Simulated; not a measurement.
# NaPN₂, a database entry at a rescaled volume

```
CELL_PARAMETERS angstrom
-2.49755 2.49755 3.50413
2.49755 -2.49755 3.50413
2.49755 2.49755 -3.50413
ATOMIC_POSITIONS crystal
Na 0.50000 0.50000 0.00000
Na 0.25000 0.75000 0.50000
N 0.37500 0.24890 0.37390
N 0.75110 0.12500 0.12610
N 0.87500 0.00110 0.62610
N 0.99890 0.62500 0.87390
P 0.00000 0.00000 0.00000
P 0.75000 0.25000 0.50000
```

Level: r2SCAN, no spin polarisation; 500 eV; 7×7×7 Γ-centred mesh; fermi-dirac occupations (width 0.0107 eV); the program, fixed geometry.

Question: What is the formation energy?

Answer: -0.80 eV an atom against the elements' usual phases (free molecules for gases, crystals otherwise, with no correction for O₂ or N₂), so it is bound against them; other compounds may still compete. Relaxing would lower it.

Question: Are the atoms at rest?

Answer: Nearly at rest: the largest force is 0.040 eV/Å.

Question: What is the band gap?

Answer: The gap is 5.26 eV, indirect (the least direct gap found is 5.39 eV). A semilocal functional usually gives too small a gap.

Question: Is the cell too large or too small?

Answer: The pressure is -2.8 GPa (compression positive), so with the atoms held at these fractions the cell would first shrink.

Origin: a database entry at a rescaled volume.

The run behind this (8 atoms in its input) took 1.8 min of wall time on one thread (processor not recorded). The command was `dft run input.yaml --threads 1 --pin off --max-ram 2560MiB --backend cpu --events-out ev --progress --plain --runs-dir out`. The program was a development build.
